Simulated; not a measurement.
# YbAl3 (Pm-3m): settings compared

The runs below take YbAl3 through single point, relaxation of cell and atoms, with PBE, PBE+D3(BJ).

Everything below comes from runs of the program. Logs are shortened: lines on timing, memory, paths and dates and some standing lists are left out, and cuts for length are marked.

### 1 The crystal as given

The structure is cubic, space group Pm-3m (No. 221). The conventional cell has a = 4.292 Å, b = 4.292 Å, c = 4.292 Å, α = 90.00°, β = 90.00°, γ = 90.00°. Yb (site symmetry m-3m) is surrounded by 12 Al at 3.03 Å. Around Al (site symmetry 4/mmm) lie 4 Yb at 3.03 Å and 8 Al at 3.03 Å.

The cell comes from a database or a generator and needn't be the stable form of this composition.

### 2 Single point, PBE, collinear spin, ferromagnetic start

input.yaml reads:

```yaml
crystal:
  lattice:
    - [4.2921, 0.0, 0.0]
    - [0.0, 4.2921, 0.0]
    - [0.0, 0.0, 4.2921]
  atoms:
    - { symbol: Yb, position: [0.0, 0.0, 0.0], spin: 1.0 }
    - { symbol: Al, position: [0.5, 0.0, 0.5] }
    - { symbol: Al, position: [0.5, 0.5, 0.0] }
    - { symbol: Al, position: [0.0, 0.5, 0.5] }
hamiltonian:
  xc: pbe
  pseudopotentials: { kind: paw }
magnetization:
  spin_polarized: true
kpoints:
  mp_grid: { grid: [6, 6, 6] }
scf:
  occupations: { method: gaussian, width: 0.026 }
output:
  forces: true
  stress: true
  eigenvalues: true
```

Potentials or basis: built-in PAW.

The run is started by

```sh
dft run input.yaml --threads 2 --pin off --max-ram 5632MiB --backend cpu --events-out ev --progress --plain --runs-dir out
```

The program printed:

```text
Warning: where an SCF of this run starts from atoms to list the orders of its open shells, Yb (site 0, from 0) starts with 0.44 μB on its 4f shell and 0.44 μB on its 5d shell, in the place of the 1.00 μB that the deck gives it: its open shells can hold no more by Hund's first rule. To start from spheres of the given moment, type scf.initial_density.shell_occupations: []
Warning: RAYON_NUM_THREADS=2 ignored (pool sized by the plan → 2); use --threads N
Engine: dft, x86_64-unknown-linux-gnu
Pseudopotentials: kind: paw
Pseudopotential: Yb, paw, valence charge 24, recommended cutoff 420 eV (normal), Yb.paw
Pseudopotential: Al, paw, valence charge 3, recommended cutoff 420 eV (normal), Al.paw
Functional definition: PBE
  parameter kappa = 0.804
  parameter beta = 0.06672455060314922
  exchange = pbe_x(kappa = kappa, mu = beta*pi^2/3)
  correlation = pbe_c(beta = beta)
Crystal: 4 atoms, lattice volume = 79.070 Å³
Basis set: ecut = 420 eV, 1551 PW (Γ), exchange–correlation on 60×60×60 points (8 copies of the dense FFT grid, shifted against one another)
Bands: 21, of which v1, the nominal top of the filled ones, is band 17 counted from 1 (16 counted from 0)
Symmetry: 48 space group operations
Space group: Pm-3m (ITA 221), of the structure as read, at distance tolerance 4.3e-5 Å
Magnetic group: BNS 221.92 (UNI 1594), of the structure as read, at distance tolerance 4.3e-5 Å
k-points: 20 of 216
Non-local potential: Yb, projectors of the file, l = 0: 3, l = 1: 2, l = 2: 2, l = 3: 3
Non-local potential: Al, projectors of the file, l = 0: 2, l = 1: 2, l = 2: 1
PAW form: soft (Blöchl's): semilocal exchange-correlation on the pseudo side does not see the compensation charge
PAW one-centre angular grid: Yb, 590 points (default); XC on 64 Gauss nodes
PAW one-centre angular grid: Al, 110 points (default); XC on 64 Gauss nodes
Initial density: superposition of atomic densities (chi_scale 0.1, normalization cell)
Starting moments: Σ|m| = 1 μB on 1 of 4 sites
Initial wavefunctions: pseudopotential atomic-orbital guess
Functional: x = pbe(κ = 0.804, μ = 0.2195149727645171), c = pbe(β = 0.06672455060314922)
iter 1 solved again at ethr=2.19e-3 eV; its pass at ethr=3.10e-3 eV (dr2=7.24e-1 eV) is discarded
SCF iter   1: F=—  HF=-15409.044811 eV  |F-HF|=—  |Δ(HF+E_count)|=         —  Δρ=3.40e-2 (↑3.40e-2 ↓1.47e-2)  dr2=7.26e-1  dr2_m=3.16e-1  M=0.129 μB ∫|m|=0.135 μB  β_m=0.30  ethr=2.19e-3  ⟨swp⟩=1.0  Hψ=5632  notcnv=0
Mixer restart at iter 1: flushing history
preconditioner: auto → Resta (q_TF=auto, 2.359 Å⁻¹)  ε∞=8.7  [insulator: Δε(μ)=0.046 eV  Ē_g=8.373 eV  σ=0.026 eV  W_gap=0.68  n_scr=18 (ndim 8)  ℏωp=23.3 eV  f_vac=0.000  D(μ)=2.01/eV (n_scr^D=18)  ε∞_Penn≈8.7]
[... 12 lines left out ...]
SCF 1 converged in 12 iterations: F = -15408.847580 eV  dr2 = 1.27e-9
WARN: the starting moments were not kept: the SCF closed with an absolute magnetisation of 7.9e-6 μB, where they sum to 1 μB in size (1 site). That is at most 0.1 of that sum. Measured as dr2_m measures the in/out step, that magnetisation stands 5.2e-11 eV from none, at or under the dr2_threshold of 1.0e-7 eV: it is no larger than a step whose dr2_m would equal this threshold. The system may hold no moment; this SCF shows only that its start led to no more than that. To try another start: raise the starting moments (crystal.atoms[].spin, magnetization.per_species, magnetization.initial_magnetization, or on a non-collinear deck that types none of these the spinor_matrix: blocks that start its atoms; where the total moment is fixed, keep their sum and leave initial_magnetization as it is; typed ones take the place of any that the run laid by itself, positive ones on a crystal's lanthanoids without a Hubbard term where scf.initial_density.shell_occupations: [] is typed) or, if the notice of its spin-set hold's release reads "site moments contracting" or "site moments show no strong build", lengthen the hold (scf.mixing.spin_hold: { on: { confirm: 4 } }). Each may lead to a state that holds a moment. A second SCF, from the converged charge density, with the starting moments and any scf.initial_density.shell_occupations laid on it anew, would have followed, and was not run: the deck does not ask for one (magnetization.retry_lost_moments is false, the default). To let it run, set magnetization.retry_lost_moments: true and run the deck again, where that key's refused combinations let it; where memory then withholds it, that run's warning says so.
SCF converged after 12 iterations
Magnetization: 0.0000 μB (16.5000 up, 16.5000 down)
Absolute magnetization: 0.0000 μB (∫|ρ↑−ρ↓|, with the PAW one-centre terms)
Spin contamination: 0.0000 ħ² per cell (⟨S²⟩ above its minimum at these occupations)
Per-site moments (μB) at R_I (Å): [(4.295965961723505e-6, 1.2519263689064468), (2.4841927390756447e-7, 1.2519263689064468), (2.4841927356504065e-7, 1.2519263689064468), (2.484192735693179e-7, 1.2519263689064468)]
Free energy (F): -15408.847580 eV
Harris-Foulkes:  -15408.847580 eV  (|F-HF|=6.88e-10)
Internal energy: -15408.846293 eV  (E = F + TS)
E sigma→0 (E₀):  -15408.846936 eV
Entropy (-TS):   -0.001287 eV (-0.322 meV/atom)
Fermi energy:    9.310834 eV
--- Per-component energies (eV) ---
  E_band       = 23.233189
  E_kinetic    = 429.515494
  E_local      = -7253.785822  (includes V_loc(G=0)·N_el)
  E_nonlocal   = 563.268186
  E_hartree    = 3228.912860
  E_xc         = -285.496987
  E_vxc        = -294.217012  (∫ρ·V_xc dr)
  E_paw        = -8746.413298  (= ΣΔE_a)
  E_vpaw       = 120.622613  (= ΣTr[D̂ρ^β])
  E_aug_tail   = -0.000004  (compensation charges beyond the density's cutoff)
  E_ewald      = -3344.846724
  E_smearing   = -0.001287  (= −TS)
  E_closure    = -0.000000  (closes the sum)
  Σ components = -15408.847580   (vs F -15408.847580, Δ=0.00e0)
--- Forces (eV/Å), atoms counted from 1 ---
  atom   1  Yb    -0.00000000     0.00000000    -0.00000000
  atom   2  Al    -0.00000000     0.00000000    -0.00000000
  atom   3  Al    -0.00000000     0.00000000     0.00000000
  atom   4  Al     0.00000000     0.00000000     0.00000000
  max |Σ_I F_I| component: 1.50e-30 eV/Å
--- Stress (GPa, compression-positive) ---
       -2.830654       0.000000       0.000000
        0.000000      -2.830654       0.000000
        0.000000       0.000000      -2.830654
  P = ⅓ Tr σ = -2.8307 GPa (-28.307 kbar)
--- Band table (eV; the first three rows and the last of 40) ---
  k-point 0 ↑: bands = ["-41.6965", "-14.0015", "-14.0015", "-14.0015", "0.3672", "7.1148", "7.1148", "8.0924", "8.0924", "8.0924", "8.9282", "8.9282", "8.9282", "8.9997", "9.1907", "9.1907", "9.1907", "11.0846", "12.2054", "12.2054", "12.2054"]
  k-point 1 ↑: bands = ["-41.6964", "-14.0164", "-14.0003", "-14.0003", "0.6207", "5.8391", "7.3158", "8.1256", "8.1256", "8.6815", "8.9216", "8.9293", "8.9293", "8.9953", "9.1532", "9.1532", "9.3564", "11.6887", "11.6887", "12.1167", "12.3401"]
  k-point 2 ↑: bands = ["-41.6960", "-14.0458", "-13.9978", "-13.9978", "1.3543", "4.1036", "7.8876", "8.1967", "8.1967", "8.8818", "8.9081", "8.9230", "8.9230", "8.9868", "9.0562", "9.0562", "10.2993", "10.9515", "11.1913", "11.1913", "12.6593"]
  k-point 19 ↓: bands = ["-41.6945", "-14.0434", "-14.0434", "-14.0434", "4.9969", "4.9969", "4.9969", "5.7055", "7.4291", "7.4291", "7.4291", "8.9891", "8.9891", "8.9891", "9.0120", "9.0120", "9.0120", "9.0596", "10.5563", "14.6214", "14.6214"]
```

It took 2.2 s on 2 threads of Intel Xeon Platinum 8488C (Sapphire Rapids), shared host; peak memory 0.44 GiB.

Results:

```yaml
Free_energy: -15408.8476 eV
Pressure: -2.8 GPa
Band_gap_on_the_k_mesh: none (metal or under the smearing width)
Net_moment: 0.00 μB per cell
Absolute_moment: 0.00 μB per cell
```

Caveat: spin-orbit coupling is left out, which moves the levels of the heavy elements; without U or exact exchange the f levels are misplaced, which can close gaps and shift moments and volumes; the starting moments weren't kept. The state reached can hang on the start; a lower one may exist.

### 3 Relaxation of cell and atoms, PBE+D3(BJ), collinear spin, ferromagnetic start

Changes to input.yaml since step 2:

```diff
@@ -13,2 +13,3 @@
   pseudopotentials: { kind: paw }
+  dispersion: d3bj
 magnetization:
@@ -18,3 +19,3 @@
 scf:
-  occupations: { method: gaussian, width: 0.026 }
+  occupations: { method: fermi_dirac, width: 0.05 }
 output:
@@ -22,2 +23,5 @@
   stress: true
-  eigenvalues: true
+relax:
+  f_tol: 0.01
+  max_steps: 40
+  cell: { stress_tol: 0.05 }
```

Potentials or basis: built-in PAW.

The run is started by

```sh
dft run input.yaml --threads 2 --pin off --max-ram 5632MiB --backend cpu --events-out ev --progress --plain --runs-dir out
```

Run time: 9 s. Hardware: 2 threads of Intel Xeon Platinum 8488C (Sapphire Rapids), shared host; peak memory 0.45 GiB.

The run converged. Its results:

```
Free energy                            : -15410.3646 eV
Relaxed volume                         : 18.08 Å³/atom
Relaxed cell                           : a = 4.166 Å, b = 4.166 Å, c = 4.166 Å, α = 90.00°, β = 90.00°, γ = 90.00°
Space group after relaxing (to 0.05 Å) : Pm-3m (No. 221)
Energy gained by relaxing              : 32.5 meV/atom
Ionic steps                            : 5
Pressure after relaxing                : 0.0 GPa
Net moment                             : 0.00 μB per cell
Absolute moment                        : 0.00 μB per cell
```

Step by step:
```
step  energy change (eV)  largest force (eV/Å)  volume (Å³)
   1              0.0000                0.0000        79.07
   2             -0.0965                0.0000        69.16
   3             -0.1304                0.0000        72.80
   4             -0.1313                0.0000        72.33
   5             -0.1301                0.0000        72.33
```

Final structure:
```
CELL_PARAMETERS angstrom
4.16648 0.00000 0.00000
0.00000 4.16648 0.00000
0.00000 0.00000 4.16648
ATOMIC_POSITIONS crystal
Yb 0.00000 0.00000 0.00000
Al 0.50000 0.00000 0.50000
Al 0.50000 0.50000 0.00000
Al 0.00000 0.50000 0.50000
```

Caveat: the plane-wave basis is chosen anew once the cell has moved, so the energies of steps on either side of that aren't comparable; spin-orbit coupling is left out, which moves the levels of the heavy elements; without U or exact exchange the f levels are misplaced, which can close gaps and shift moments and volumes; the starting moments weren't kept.
